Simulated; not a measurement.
Epitaxial strain in Ni$_{2}$Ge: moduli and critical thickness

Level of theory: DFT PBEsol, scalar-relativistic, plane waves, PAW. Run with 420 eV cutoff, 12×12×8 k-mesh, Gaussian smearing of 0.10 eV, no spin polarisation.

The relaxed crystal:

```
Ni Ge
1.0
     3.97196    0.00000    0.00000
    -1.98598    3.43982    0.00000
     0.00000    0.00000    5.01406
Ni Ge
4 2
Cartesian
  1.9860 1.1466 1.2535
  0.0000 2.2932 3.7605
  0.0000 0.0000 0.0000
  0.0000 0.0000 2.5070
  1.9860 1.1466 3.7605
  0.0000 2.2932 1.2535
```

The a-b plane is strained alike in both directions, as on a substrate, while c and the atoms relax within the symmetry that the strain leaves. Stress is positive in compression; energies are free energies at the smearing used, per atom. In a metal the modulus and the response of c depend on the k mesh and the smearing, and in simple metals such as Al they can be off by tens of per cent.

| strain (%) | c (Å) | σ in plane (GPa) | ΔE (meV/atom) |
| --- | --- | --- | --- |
| -3.0 | 5.1438 | 14.95 | 30.78 |
| -2.0 | 5.0948 | 9.65 | 13.38 |
| -1.0 | 5.0520 | 4.65 | 3.26 |
| +0.0 | 5.0141 | 0.00 | 0.00 |
| +1.0 | 4.9810 | -4.31 | 3.12 |
| +2.0 | 4.9513 | -8.24 | 12.16 |
| +3.0 | 4.9245 | -11.79 | 26.61 |

Task: Get the biaxial modulus twice, from the stresses and from the energies of the innermost pair.

Result: From stress: M = −Δσ/Δε = (4.65 − (-4.31)) / 0.020 = 448 GPa. Two in-plane directions each store σε/2, so the energy density is Mε²: M = (mean ΔE)/(V ε²) = 3.19 meV / (11.418 Å³ × 0.010²) × 0.16022 GPa Å³/meV = 448 GPa. The two agree.

Task: How well does Mε², with M from the stresses, predict the outermost points?

Result: 28.7 meV predicted against 30.8 computed at -3.0 %; 28.7 meV predicted against 26.6 computed at +3.0 %. Compression costs more than stretching, the usual sign of bonds that stiffen as they shorten.

Task: How does c respond, and up to what thickness can a film with 1 % or 2 % misfit stay coherent on a thick substrate?

Result: c answers with ε_c = −0.71 ε. In an isotropic solid that ratio is 2ν/(1 − ν), so ν = r/(2 + r) = 0.26. A film of thickness h stores Mε²h per area, 44.8 mJ/m² per nm at 1 %. The Matthews–Blakeslee balance for pure edge misfit dislocations, h = b/(8πf(1 + ν)) × (ln(h/b) + 1), with b taken as the in-plane vector a = 3.97 Å, solved by iteration, gives 4.2 nm at f = 1 % and 1.4 nm at 2 %. This is an isotropic estimate in which the moduli cancel; the real Burgers vector, glide system, anisotropy and slow kinetics can shift it by a factor of a few, mostly upward.

Wall time of the runs with 6 atoms in the input, where recorded: PBEsol single point, 20 s on one thread of Arm Neoverse V2; PBEsol cell relaxation (6 runs), 85 s to 2 min each on one thread of Intel Xeon Platinum 8259CL (Skylake/Cascade Lake). Launch command: `dft run input.yaml --threads 1 --pin off --max-ram 2560MiB --backend cpu --events-out ev --progress --plain --runs-dir out`. The times give a sense of scale, and aren't a controlled comparison. The hosts were shared with other jobs. The program was a development build.
